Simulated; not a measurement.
## ZnSe: a sublattice moved along a line

The calculation used an electronic-structure code, DFT LDA, scalar-relativistic, plane waves, PAW. The runs took a 420 eV cutoff, a Γ-centred 8×8×8 mesh and Gaussian smearing (0.05 eV). No spin polarisation. Energies are free energies at this smearing, counted from the undisturbed cell; pressure is positive in compression.

Zero of the scan (as given, not relaxed at this level; it stands at -3.4 GPa):

```
CELL_PARAMETERS angstrom
0.00000 2.83380 2.83380
2.83380 0.00000 2.83380
2.83380 2.83380 0.00000
ATOMIC_POSITIONS crystal
Zn 0.00000 0.00000 0.00000
Se 0.75000 0.75000 0.75000
```

Every Se atom is moved by x along the Cartesian unit vector (0.000, -0.707, -0.707); the cell and all other atoms stay fixed.

```csv
x (Å),ΔE (meV/cell),force along x on the moved atoms (eV/Å),pressure (GPa),gap on the mesh (eV)
-0.3000,?,1.76,-0.9,?
-0.1500,59.3,?,?,0.91
0.0000,0.0,0.00,-3.4,1.03
0.0375,3.7,-0.19,-3.4,0.99
0.0750,14.6,-0.39,-3.2,0.96
0.1125,33.1,-0.59,-3.1,0.93
0.1875,93.5,-1.02,-2.5,0.89
0.2250,136.2,-1.25,-2.0,0.89
0.2625,187.7,-1.50,-1.5,0.88
```

By symmetry 0.3000 repeats -0.3000, -0.2250 repeats 0.2250, 0.1500 repeats -0.1500, -0.0750 repeats 0.0750 in energy; the slope of the energy along the path changes sign there.

Task: Give the withheld values.

Result: ΔE (meV/cell) at x (Å) = -0.3000: 248.8; gap on the mesh (eV) at x (Å) = -0.3000: 0.88; force along x on the moved atoms (eV/Å) at x (Å) = -0.1500: 0.80; pressure (GPa) at x (Å) = -0.1500: -2.8.

Cost: 9 runs of about 1.5 core-minutes in all, on Arm Neoverse V2 (shared hosts).